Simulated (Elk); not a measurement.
Bands of YN

```
Y N
1.0
     0.00000    2.64799    2.64799
     2.64799    0.00000    2.64799
     2.64799    2.64799    0.00000
Y N
1 1
Direct
  0.00000 0.00000 0.00000
  0.25000 0.25000 0.25000
```

Atom numbers follow the list: Y1, N2.

Structure from Materials Project entry mp-13099 (possibly hypothetical), not relaxed further.

Computed with DFT, PBE, all-electron APW+lo, Dirac cores, scalar-relativistic bands (Elk 11.2.3 with local patches).

The runs use a Γ-centred 9×9×9 k mesh, Fermi–Dirac smearing of 0.0272 eV, R·Kmax = 8 on the mean sphere radius, lmax = 10, no spin polarisation; no run of a second program bears this one out, and levels, gaps and moments can depend on Elk's basis and start.

Points in fractions of the reciprocal vectors of this cell: Γ (0, 0, 0), X (-0.5, -0.5, 0), U (-0.375, -0.375, 0.25), K (-0.375, 0, 0.375), L (0, 0, 0.5), W (-0.5, -0.25, 0.25). The path joins them by straight lines in the order Γ–X–U–K–Γ–L–W–X; legs that retrace an earlier one aren't tabulated. Energies are in eV from the top of the valence band.

Question: Metal or insulator at this level of theory?

Answer: An insulator or semiconductor: gap 2.04 eV, indirect from W (-0.5, -0.25, 0.25) to Γ.

Question: Tabulate bands 6 to 11, counted from the lowest band of the run, along the path.

Answer: 
```csv
k (1/Å),point,band 6,band 7,band 8,band 9,band 10,band 11
0.00,Γ,-1.51,-1.51,-1.51,2.04,5.42,5.42
0.17,,-1.66,-1.45,-1.45,2.37,5.12,5.48
0.34,,-1.97,-1.28,-1.28,3.16,4.45,5.65
0.51,,-2.25,-1.03,-1.03,3.50,4.36,5.92
0.68,,-2.43,-0.71,-0.71,2.91,5.25,6.25
0.85,,-2.51,-0.38,-0.38,2.50,5.55,6.58
1.02,,-2.53,-0.13,-0.13,2.33,5.30,6.83
1.19,X,-2.54,-0.03,-0.03,2.30,5.14,6.93
1.33,,-2.46,-0.07,-0.07,2.29,5.05,6.67
1.47,,-2.26,-0.19,-0.17,2.26,4.97,6.22
1.61,U,-1.98,-0.42,-0.33,2.31,5.08,5.74
1.75,,-1.83,-0.71,-0.24,2.38,4.87,5.90
1.90,,-1.61,-1.04,-0.17,2.46,4.61,6.17
2.04,,-1.61,-1.04,-0.17,2.46,4.61,6.17
2.19,,-1.83,-0.71,-0.24,2.38,4.87,5.90
2.33,K,-1.98,-0.42,-0.33,2.31,5.08,5.74
2.49,,-1.64,-0.81,-0.53,2.66,5.21,5.33
2.65,,-1.37,-1.26,-0.74,3.34,4.79,5.51
2.80,,-1.66,-1.19,-0.94,4.08,4.52,5.50
2.96,,-1.90,-1.14,-1.11,4.32,4.45,5.37
3.12,,-1.95,-1.27,-1.21,3.81,4.59,5.29
3.28,,-1.83,-1.40,-1.34,3.01,4.89,5.32
3.43,,-1.62,-1.48,-1.46,2.32,5.24,5.39
3.59,Γ,-1.51,-1.51,-1.51,2.04,5.42,5.42
3.76,,-1.63,-1.47,-1.47,2.37,5.30,5.30
3.93,,-1.83,-1.36,-1.36,3.13,5.10,5.10
4.10,,-1.91,-1.23,-1.23,3.93,5.02,5.02
4.28,,-1.81,-1.11,-1.11,4.36,5.17,5.17
4.45,,-1.62,-1.04,-1.04,4.37,5.49,5.49
4.62,L,-1.52,-1.02,-1.02,4.30,5.71,5.71
4.76,,-1.49,-1.06,-0.98,4.16,5.50,5.67
4.90,,-1.44,-1.16,-0.82,3.74,5.17,5.69
5.04,,-1.42,-1.22,-0.57,3.18,4.88,5.83
5.18,,-1.51,-1.16,-0.28,2.67,4.66,6.07
5.32,,-1.58,-1.07,-0.07,2.33,4.51,6.35
5.46,W,-1.61,-1.03,0.00,2.21,4.46,6.51
5.61,,-1.87,-0.76,0.00,2.23,4.54,6.52
5.75,,-2.21,-0.38,-0.02,2.26,4.76,6.57
5.90,,-2.45,-0.12,-0.03,2.29,5.02,6.72
6.05,X,-2.54,-0.03,-0.03,2.30,5.14,6.93
```

Question: What is the character of the state at the top of the valence band on the path?

Answer: N p 56 %, Y d 6 %, Y p 4 % inside the spheres, with 34 % between them (or in higher l).

Question: What is the character of the state at the bottom of the conduction band on the path?

Answer: N s 14 %, Y s 7 % inside the spheres, with 77 % between them (or in higher l).

Kohn–Sham gaps of semilocal functionals usually fall short of measured ones.

Cost: the Elk run behind this (2 atoms in its input) took 2.1 min on one thread (processor not recorded).
